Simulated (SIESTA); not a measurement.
Runs of SIESTA 5.4.2 on HgS. It takes space group F-43m (No. 216, cubic). The conventional cell has a = 5.852 Å, b = 5.852 Å, c = 5.852 Å, α = 90.00°, β = 90.00°, γ = 90.00°. Hg (site symmetry -43m) has 4 S at 2.53 Å as nearest neighbours. S (site symmetry -43m) has 4 Hg at 2.53 Å as nearest neighbours. Measurements of this composition are mostly on another form, of space group No. 152.

```csv
task,level,potentials or basis,cell,k mesh,polarization grid,broadening (eV),window to (eV),polarisation,direction,gap on the mesh (eV),pressure (GPa)
Berry-phase polarisation,VV10,"PseudoDojo 0.4 standard (PBE files), DZP (energy shift 0.002 Ry)",volume scaled by 0.96,8 × 8 × 8,18 × 5 × 5,-,-,-,-,none,10.0
optical spectrum,PBEsol,"PseudoDojo 0.4 standard (PBEsol files), TZP (energy shift 0.002 Ry)",as given,6 × 6 × 6,-,0.3 eV,40 eV,unpolarized,0.0 0.0 1.0,none,(a)
relaxation of cell and atoms,VV10,"PseudoDojo 0.4 standard (PBE files), DZP (energy shift 0.002 Ry)",relaxed,8 × 8 × 8,-,-,-,-,-,none,0.0
optical spectrum,RPBE,"PseudoDojo 0.4 standard (PBE files), DZP (energy shift 0.002 Ry)",as given,8 × 8 × 8,-,0.2 eV,40 eV,-,-,none,7.8
```

Alike in all rows: no spin polarisation; smearing fermi-dirac 0.05 eV; grid cutoff 800 Ry; energy shift 0.002 Ry.

Problem. Fill in the values left out.

Solution. (a) 1.8.

Caveats: semicore shells carry a single zeta, which can move pressures by several GPa and volumes by a few percent; the valence orbitals were made in a potential fitted to the semicore shell under them, which widens gaps by tenths of an eV or more; the basis of atomic orbitals isn't converged, which shifts pressures, moduli and gaps; the potentials were made for another functional, which shifts forces and pressure (some runs); the non-local part is tabulated coarsely and may be off by about a percent (some runs); the basis holds too few empty states to meet the f-sum rule, so the spectrum is short of weight at high energy (some runs); spectra need much finer meshes, so this one isn't converged (some runs).

A k mesh can miss the band edges, and the runs leave out spin-orbit coupling on Hg.

A gap of «none» marks a metal or a gap under the smearing width.

Runs at the PBE level aren't shown here.

Timing: 4 timed runs behind this (inputs of 2 atoms) took 40 s to 2.1 min of wall time each, on one thread of Arm Neoverse V1. Among them: VV10 cell relaxation, 2.1 min. Launch command of the longest: `siesta HgS.fdf > HgS.out 2>&1`. The hosts were shared, so the times are rough.
